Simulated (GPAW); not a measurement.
Cu3Pd in GPAW: the effect of target pressure

Cu3Pd:

```
CELL_PARAMETERS angstrom
3.69000 0.00000 0.00000
0.00000 3.69000 0.00000
0.00000 0.00000 3.69000
ATOMIC_POSITIONS crystal
Pd 0.00000 0.00000 0.00000
Cu 0.50000 0.50000 0.00000
Cu 0.50000 0.00000 0.50000
Cu 0.00000 0.50000 0.50000
```

Alike in all runs:

- Program: GPAW 26.7.0
- Task: relaxation of cell and atoms
- Functional: PBEsol
- Potentials or basis: PAW data sets generated in the run's folder for this functional
- Cutoff: 600 eV
- Basis: pw
- k mesh: 7 × 7 × 7
- Occupations: fermi-dirac, width 0.05 eV
- Spin: no spin polarisation

Each run relaxes the cell or the atoms first.

```tsv
target pressure	target pressure	relaxed volume (Å³/atom)
0 GPa	-	12.31
2 GPa	2 GPa	12.17
5 GPa	5 GPa	?
10 GPa	10 GPa	11.72
20 GPa	20 GPa	11.25
30 GPa	30 GPa	10.87
```

Task: What does the run with target pressure 5 GPa give?

Result: Relaxed volume 12.00 Å³/atom.

Worked out: In Murnaghan's law V^(-B') rises as a straight line in P. The other rows fit best with B' = 4.2, V0 = 12.31 Å³/atom and B0 = 184 GPa, which gives 11.99 Å³/atom at 5 GPa, against the run's 12.00.

Caveats: with these Cu and Au data sets, volumes or pressures lay over 1.5 % or 2 GPa off other programs in two to four cells of ten; the real-space grid changes only in steps as the cell moves.

Timing: 6 timed runs behind this (PBEsol cell relaxation; inputs of 4 atoms) needed 87 s to 2.2 min of wall time each (median 1.9 min), on one thread of Arm Neoverse V2. The hosts were shared, so the times are rough.
